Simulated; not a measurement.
Molecular dynamics on a 2×2×2 supercell (32 atoms) of BN (P6_3mc), relaxed with r2SCAN. Forces come from r2SCAN in a plane-wave code: Langevin thermostat and barostat (NPT), 1000 K, steps of 3 fs. Classical nuclei, no spin polarisation; a few dozen steps show the first response, not equilibrium.

```yaml
crystal:
  lattice:
    - [5.0878986338, 0.0, 0.0]
    - [-2.5439493169, 4.4062494687, 0.0]
    - [0.0, 0.0, 8.415633572]
  atoms:
    - { symbol: B, position: [0.3333333333, 0.1666666667, 0.0001017872] }
    - { symbol: B, position: [0.1666666667, 0.3333333333, 0.2501017872] }
    - { symbol: "N", position: [0.3333333333, 0.1666666667, 0.1873982128] }
    - { symbol: "N", position: [0.1666666667, 0.3333333333, 0.4373982128] }
    - { symbol: B, position: [0.3333333333, 0.1666666667, 0.5001017872] }
    - { symbol: B, position: [0.1666666667, 0.3333333333, 0.7501017872] }
    - { symbol: "N", position: [0.3333333333, 0.1666666667, 0.6873982128] }
    - { symbol: "N", position: [0.1666666667, 0.3333333333, 0.9373982128] }
    - { symbol: B, position: [0.3333333333, 0.6666666667, 0.0001017872] }
    - { symbol: B, position: [0.1666666667, 0.8333333333, 0.2501017872] }
    - { symbol: "N", position: [0.3333333333, 0.6666666667, 0.1873982128] }
    - { symbol: "N", position: [0.1666666667, 0.8333333333, 0.4373982128] }
    - { symbol: B, position: [0.3333333333, 0.6666666667, 0.5001017872] }
    - { symbol: B, position: [0.1666666667, 0.8333333333, 0.7501017872] }
    - { symbol: "N", position: [0.3333333333, 0.6666666667, 0.6873982128] }
    - { symbol: "N", position: [0.1666666667, 0.8333333333, 0.9373982128] }
    - { symbol: B, position: [0.8333333333, 0.1666666667, 0.0001017872] }
    - { symbol: B, position: [0.6666666667, 0.3333333333, 0.2501017872] }
    - { symbol: "N", position: [0.8333333333, 0.1666666667, 0.1873982128] }
    - { symbol: "N", position: [0.6666666667, 0.3333333333, 0.4373982128] }
    - { symbol: B, position: [0.8333333333, 0.1666666667, 0.5001017872] }
    - { symbol: B, position: [0.6666666667, 0.3333333333, 0.7501017872] }
    - { symbol: "N", position: [0.8333333333, 0.1666666667, 0.6873982128] }
    - { symbol: "N", position: [0.6666666667, 0.3333333333, 0.9373982128] }
    - { symbol: B, position: [0.8333333333, 0.6666666667, 0.0001017872] }
    - { symbol: B, position: [0.6666666667, 0.8333333333, 0.2501017872] }
    - { symbol: "N", position: [0.8333333333, 0.6666666667, 0.1873982128] }
    - { symbol: "N", position: [0.6666666667, 0.8333333333, 0.4373982128] }
    - { symbol: B, position: [0.8333333333, 0.6666666667, 0.5001017872] }
    - { symbol: B, position: [0.6666666667, 0.8333333333, 0.7501017872] }
    - { symbol: "N", position: [0.8333333333, 0.6666666667, 0.6873982128] }
    - { symbol: "N", position: [0.6666666667, 0.8333333333, 0.9373982128] }
kpoints:
  mp_grid: { grid: [6, 6, 2] }
hamiltonian:
  xc: r2scan
scf:
  occupations: { method: fermi_dirac, width: 0.086 }
md:
  ensemble: npt_langevin
  temperature: 1000
  timestep: 3.0
  n_steps: 30
  initial_velocities: maxwell_boltzmann
  seed: 9895
```

Run as `dft run input.yaml --threads 4 --pin off --max-ram 3686MiB --backend cpu --events-out ev --progress --plain --runs-dir out`. It ended after 7.6 min on 4 threads of Arm Neoverse N1, with other jobs on the host; peak host memory 1.7 GiB.

| step | t (fs) | T (K) | free energy F from step 0 (meV/atom) | kinetic energy (meV/atom) | pressure (GPa) | volume (Å³/atom) | largest force (eV/Å) |
| --- | --- | --- | --- | --- | --- | --- | --- |
| 0 | 0 | 969 | 0.0 | 125.2 | 2.27 | 5.90 | 0.00 |
| 1 | 3 | 671 | 29.4 | 86.8 | 2.68 | 5.90 | 2.34 |
| 2 | 6 | 265 | 79.1 | 34.3 | 3.49 | 5.90 | 3.74 |
| 3 | 9 | 165 | 98.6 | 21.3 | 3.80 | 5.90 | 4.21 |
| 4 | 12 | 329 | 80.3 | 42.5 | 3.29 | 5.90 | 3.99 |
| 5 | 15 | 520 | 52.9 | 67.2 | 2.57 | 5.90 | 3.24 |
| 6 | 18 | 612 | 46.7 | 79.1 | 2.66 | 5.90 | 3.70 |
| 7 | 21 | 574 | 62.0 | 74.3 | 3.56 | 5.90 | 5.33 |

The temperature starts at 969 K, is lowest at step 3 (165 K, 9 fs) and ends at 574 K. The thermostat hasn't had time to restore it. The atoms start on their lattice sites with kinetic energy alone, so much of it first passes into potential energy. The job's limit cut the run after 7 of 30 steps.

Positions (Å) and forces (eV/Å) at step 7:
```
cell (Å): 5.088 0.000 0.000; -2.544 4.406 0.000; 0.000 0.000 8.416
B    1.306   0.781  -0.045     1.236   0.126   2.058
B    0.005   1.482   2.165    -0.146  -0.380  -0.569
N    1.275   0.682   1.649    -0.148   3.162  -2.740
N    0.012   1.536   3.701    -0.925  -2.859   1.114
B    1.266   0.642   4.340    -0.158   2.582  -4.660
B    0.023   1.454   6.298    -1.386   1.072   0.112
N    1.266   0.724   5.794    -0.038  -0.187   2.144
N    0.085   1.537   7.855    -1.314  -2.578   0.426
B   -0.013   2.928  -0.032     1.329   1.482   1.696
B   -1.285   3.690   2.046     0.359  -1.453   2.065
N    0.006   2.943   1.591     0.069  -0.598  -0.990
N   -1.323   3.679   3.646     0.357  -0.852   1.813
B   -0.061   2.923   4.212     0.877   1.020   0.286
B   -1.257   3.710   6.367    -0.857  -1.599  -0.921
N   -0.033   2.930   5.829     0.184   0.375  -1.181
N   -1.220   3.721   7.914    -1.663   0.221  -0.733
B    3.893   0.749  -0.025    -1.294   0.699   1.071
B    2.532   1.448   2.131     0.693  -0.369   0.067
N    3.828   0.774   1.580     0.306  -1.653   0.162
N    2.529   1.439   3.753    -0.272   0.504  -1.130
B    3.769   0.717   4.280     0.791   0.953  -1.917
B    2.521   1.476   6.356     0.968   1.217  -1.036
N    3.765   0.752   5.788     1.298  -0.426   1.304
N    2.638   1.531   7.889    -1.751  -0.558   0.040
B    2.566   3.020   0.015    -0.198  -1.715  -0.396
B    1.245   3.637   2.100     0.997   1.673   0.390
N    2.586   2.901   1.548    -2.061   1.178   1.073
N    1.230   3.696   3.712     0.468  -0.968  -0.876
B    2.523   2.931   4.191    -0.755   0.038   0.674
B    1.270   3.675   6.321    -1.034   0.358  -0.164
N    2.478   2.975   5.785     2.026  -0.767   0.668
N    1.243   3.698   7.888     2.044   0.300   0.149
```
